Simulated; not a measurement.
Spin-resolved density of states of MnAu (P4/mmm)

The source of the geometry is a structure from the Materials Project; atoms and cell stay fixed.

Settings: PBE, 10×10×10 k mesh, Fermi–Dirac smearing of 0.03 eV. LAPW is all-electron LAPW. Site moments are integrated in spheres about the atoms. DFT+U (Dudarev's form): U = 4.0 eV on Mn d.

The input and its command:

```yaml
crystal:
  lattice:
    - [3.188725, 0.0, 0.0]
    - [0.0, 3.188725, 0.0]
    - [0.0, 0.0, 3.309863]
  atoms:
    - { symbol: Mn, position: [0.5, 0.5, 0.5], spin: 4.0 }
    - { symbol: Au, position: [0.0, 0.0, 0.0] }
magnetization:
  spin_polarized: true
kpoints:
  mp_grid: { grid: [10, 10, 10] }
scf:
  occupations: { method: fermi_dirac, width: 0.03 }
hamiltonian:
  xc: pbe
  pseudopotentials: { kind: all_electron, lapw: { basis_error: 0.001 } }
  hubbard: { sites: [{ species: Mn, l: d, u_eff: 4 }] }
output:
  forces: true
  stress: true
  eigenvalues: true
  hubbard: { sites: [{ species: Mn, l: d }, { species: Au, l: d }] }
  populations: true
  dos: { projected: true, de: 0.1, e_range: [-10, 8] }
```

Command: `dft run input.yaml --threads 1 --pin off --max-ram 3072MiB --backend cpu --events-out ev --progress --plain --runs-dir out`

Density of states, smoothed by a Gaussian of 0.15 eV:

```json
{"E − E_F (eV)": "-7.00", "majority (states/eV/cell)": "2.30", "minority (states/eV/cell)": "0.31"}
{"E − E_F (eV)": "-6.60", "majority (states/eV/cell)": "3.15", "minority (states/eV/cell)": "0.56"}
{"E − E_F (eV)": "-6.20", "majority (states/eV/cell)": "2.49", "minority (states/eV/cell)": "1.14"}
{"E − E_F (eV)": "-5.80", "majority (states/eV/cell)": "2.60", "minority (states/eV/cell)": "1.93"}
{"E − E_F (eV)": "-5.40", "majority (states/eV/cell)": "1.37", "minority (states/eV/cell)": "2.10"}
{"E − E_F (eV)": "-5.00", "majority (states/eV/cell)": "1.54", "minority (states/eV/cell)": "2.18"}
{"E − E_F (eV)": "-4.60", "majority (states/eV/cell)": "3.45", "minority (states/eV/cell)": "2.64"}
{"E − E_F (eV)": "-4.20", "majority (states/eV/cell)": "2.54", "minority (states/eV/cell)": "1.53"}
{"E − E_F (eV)": "-3.80", "majority (states/eV/cell)": "2.02", "minority (states/eV/cell)": "0.68"}
{"E − E_F (eV)": "-3.40", "majority (states/eV/cell)": "1.95", "minority (states/eV/cell)": "0.44"}
{"E − E_F (eV)": "-3.00", "majority (states/eV/cell)": "0.33", "minority (states/eV/cell)": "0.29"}
{"E − E_F (eV)": "-2.60", "majority (states/eV/cell)": "0.25", "minority (states/eV/cell)": "0.28"}
{"E − E_F (eV)": "-2.20", "majority (states/eV/cell)": "0.26", "minority (states/eV/cell)": "0.28"}
{"E − E_F (eV)": "-1.80", "majority (states/eV/cell)": "0.27", "minority (states/eV/cell)": "0.26"}
{"E − E_F (eV)": "-1.40", "majority (states/eV/cell)": "0.28", "minority (states/eV/cell)": "0.27"}
{"E − E_F (eV)": "-1.00", "majority (states/eV/cell)": "0.29", "minority (states/eV/cell)": "0.35"}
{"E − E_F (eV)": "-0.60", "majority (states/eV/cell)": "0.28", "minority (states/eV/cell)": "0.47"}
{"E − E_F (eV)": "-0.20", "majority (states/eV/cell)": "0.28", "minority (states/eV/cell)": "0.49"}
{"E − E_F (eV)": "0.20", "majority (states/eV/cell)": "0.26", "minority (states/eV/cell)": "0.51"}
{"E − E_F (eV)": "0.60", "majority (states/eV/cell)": "0.25", "minority (states/eV/cell)": "0.53"}
{"E − E_F (eV)": "1.00", "majority (states/eV/cell)": "0.23", "minority (states/eV/cell)": "0.70"}
{"E − E_F (eV)": "1.40", "majority (states/eV/cell)": "0.23", "minority (states/eV/cell)": "1.27"}
{"E − E_F (eV)": "1.80", "majority (states/eV/cell)": "0.22", "minority (states/eV/cell)": "1.89"}
{"E − E_F (eV)": "2.20", "majority (states/eV/cell)": "0.23", "minority (states/eV/cell)": "1.88"}
{"E − E_F (eV)": "2.60", "majority (states/eV/cell)": "0.24", "minority (states/eV/cell)": "2.59"}
{"E − E_F (eV)": "3.00", "majority (states/eV/cell)": "0.26", "minority (states/eV/cell)": "1.14"}
{"E − E_F (eV)": "3.40", "majority (states/eV/cell)": "0.31", "minority (states/eV/cell)": "1.37"}
{"E − E_F (eV)": "3.80", "majority (states/eV/cell)": "0.34", "minority (states/eV/cell)": "0.73"}
{"E − E_F (eV)": "4.20", "majority (states/eV/cell)": "0.37", "minority (states/eV/cell)": "0.40"}
```

Task: What spin moment does the cell carry?

Result: 4.64 μB. Site moments (μB): Mn1 4.50, Au2 0.06.

Task: How large is the spin polarisation of the states at the Fermi level?

Result: (N↑ − N↓)/(N↑ + N↓) = -28 %, from 0.27 and 0.49 states/eV; these are averaged over the run's smearing, not the smoothing of the table, and they move with the mesh.

Löwdin populations of d and f shells (filled inner shells left out):

```
 shell    up  down
Mn1 3d  4.96  0.38
Au2 5d  4.92  4.81
```

Spin–orbit coupling is left out although heavy atoms are present. These are results for the start and cell typed. The real compound can order otherwise, in a larger cell, or not at all, since semilocal functionals at zero temperature often overstate magnetism.

The run behind this (2 atoms in its input) took 2.1 min of wall time on one thread of Arm Neoverse V1, with a peak memory of 0.92 GiB. The host was shared with other jobs. The program was a development build.
